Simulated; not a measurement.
# YZn: frozen-core PAW against all-electron methods

```
Y Zn
1.0
     0.00000    2.96299    2.96299
     2.96299    0.00000    2.96299
     2.96299    2.96299    0.00000
Y Zn
1 1
Direct
  0.00000 0.00000 0.00000
  0.50000 0.50000 0.50000
```

Atoms are numbered in the order listed.

Structure from Materials Project entry mp-179 (possibly hypothetical), not relaxed further.

Spin polarisation is left out, and whether a magnetic state lies lower isn't shown here.

Methods: DFT, PBE, PAW with the program's default frozen-core files, scalar-relativistic; DFT, PBE, all-electron LAPW, scalar-relativistic.

For PAW: a Γ-centred 11×11×11 k mesh, Fermi–Dirac smearing of 0.05 eV, cutoff 420 eV, no spin polarisation. LAPW targets a basis error of 0.5 meV/atom. The runs share mesh, smearing and spin set-up. Plane-wave (PAW) pressures include the program's estimate of the Pulay term.

Stress and pressure are positive in compression.

Levels count from the Fermi level.

| quantity | PAW | LAPW |
| --- | --- | --- |
| pressure (GPa) | -0.16 | -0.16 |
| highest filled level at L (eV) | -2.697 | -2.696 |
| lowest empty level at L (eV) | 0.121 | 0.121 |
| highest filled level at W (eV) | -0.038 | -0.039 |
| lowest empty level at W (eV) | 3.665 | 3.665 |
| highest filled level at X (eV) | -0.828 | -0.828 |
| lowest empty level at X (eV) | 0.065 | 0.065 |

Of two timed runs behind this (inputs of 2 atoms), the shorter needed 4.6 s of wall time and the longer 17 s, on one thread (processor not recorded). The program was a development build.
